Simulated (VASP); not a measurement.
A run of VASP 6.6.1 is set up as follows.

File POSCAR:

```
MgSi2
1.0
    1.8776210973      1.0840450460      4.7485237917
   -1.8776210973      1.0840450460      4.7485237917
    0.0000000000     -2.1680900920      4.7485237917
Si Mg
2 1
Direct
    0.2970690000      0.2970690000      0.2970690000
    0.7029310000      0.7029310000      0.7029310000
    0.5000000000      0.5000000000      0.5000000000
```

The input INCAR.step1:

```
SYSTEM = MgSi2
  PREC = Accurate
  ENCUT = 520
  EDIFF = 1E-5
  ISMEAR = -1
  SIGMA = 0.05
  LREAL = .FALSE.
  LASPH = .TRUE.
  NELM = 100
  ALGO = Normal
  ISIF = 2
  LWAVE = .TRUE.
  LCHARG = .FALSE.
  NBANDS = 12
  GGA = PE
```

File INCAR.step2:

```
SYSTEM = MgSi2
  PREC = Accurate
  ENCUT = 520
  EDIFF = 1E-7
  ISMEAR = -1
  SIGMA = 0.05
  LREAL = .FALSE.
  LASPH = .TRUE.
  NELM = 100
  ALGO = Normal
  ISIF = 2
  LWAVE = .FALSE.
  LCHARG = .FALSE.
  METAGGA = MBJ
  NBANDS = 12
  ISTART = 1
```

The input KPOINTS:

```
regular mesh
0
G
  8 8 8
  0 0 0
```

Contents of KPOINTS_OPT:

```
path GLB1,BZGX,QFP1Z,LP
10
line-mode
reciprocal
 0.0000000000  0.0000000000  0.0000000000  G
 0.5000000000  0.0000000000  0.0000000000  L

 0.5000000000  0.0000000000  0.0000000000  L
 0.5000000000  0.2014111744 -0.2014111744  B1

 0.7985888256  0.5000000000  0.2014111744  B
 0.5000000000  0.5000000000  0.5000000000  Z

 0.5000000000  0.5000000000  0.5000000000  Z
 0.0000000000  0.0000000000  0.0000000000  G

 0.0000000000  0.0000000000  0.0000000000  G
 0.3507055872  0.0000000000 -0.3507055872  X

 0.6492944128  0.3507055872  0.0000000000  Q
 0.5000000000  0.5000000000  0.0000000000  F

 0.5000000000  0.5000000000  0.0000000000  F
 0.6492944128  0.6492944128  0.2014111744  P1

 0.6492944128  0.6492944128  0.2014111744  P1
 0.5000000000  0.5000000000  0.5000000000  Z

 0.5000000000  0.0000000000  0.0000000000  L
 0.7985888256  0.3507055872  0.3507055872  P
```

Potentials or basis: VASP PAW PBE potentials, release 64 (Si, Mg).

Launch:

```console
$ cat potpaw_PBE.64/Si/POTCAR potpaw_PBE.64/Mg/POTCAR > POTCAR
$ cp INCAR.step1 INCAR
$ mpirun -np 1 vasp_std > vasp.out
$ cp INCAR.step2 INCAR
$ mpirun -np 1 vasp_std > vasp.out
```

Predict the band gap along the path.

none (metal or under the smearing width).

Levels at the corners of the path, in eV from the Fermi level:
```csv
point,band 3,band 4,band 5,band 6,band 7,band 8
Γ,-3.41,-1.08,-1.08,1.94,3.19,3.19
L,-3.61,-2.60,-1.47,-0.12,0.75,2.40
L,-3.61,-2.60,-1.47,-0.12,0.75,2.40
B1,-4.96,-4.07,-2.19,0.63,3.00,3.88
B,-4.96,-4.07,-2.19,0.63,3.00,3.88
Z,-1.08,-1.08,1.53,1.80,2.60,2.60
Z,-1.08,-1.08,1.53,1.80,2.60,2.60
Γ,-3.41,-1.08,-1.08,1.94,3.19,3.19
Γ,-3.41,-1.08,-1.08,1.94,3.19,3.19
X,-5.06,-3.32,-2.96,0.99,1.87,4.96
Q,-5.06,-3.32,-2.96,0.99,1.87,4.96
F,-4.38,-3.45,-2.83,0.70,4.10,4.20
F,-4.38,-3.45,-2.83,0.70,4.10,4.20
P1,-4.91,-2.75,-2.33,0.86,2.67,3.65
P1,-4.91,-2.75,-2.33,0.86,2.67,3.65
Z,-1.08,-1.08,1.53,1.80,2.60,2.60
L,-3.61,-2.60,-1.47,-0.12,0.75,2.40
P,-4.91,-2.75,-2.33,0.86,2.67,3.65
```

Timing: the TB-mBJ band structure behind this (3 atoms in its input) needed 3.5 min of wall time on one MPI rank of Intel Xeon Platinum 8488C (Sapphire Rapids). The host was shared with other jobs, which can slow a run.
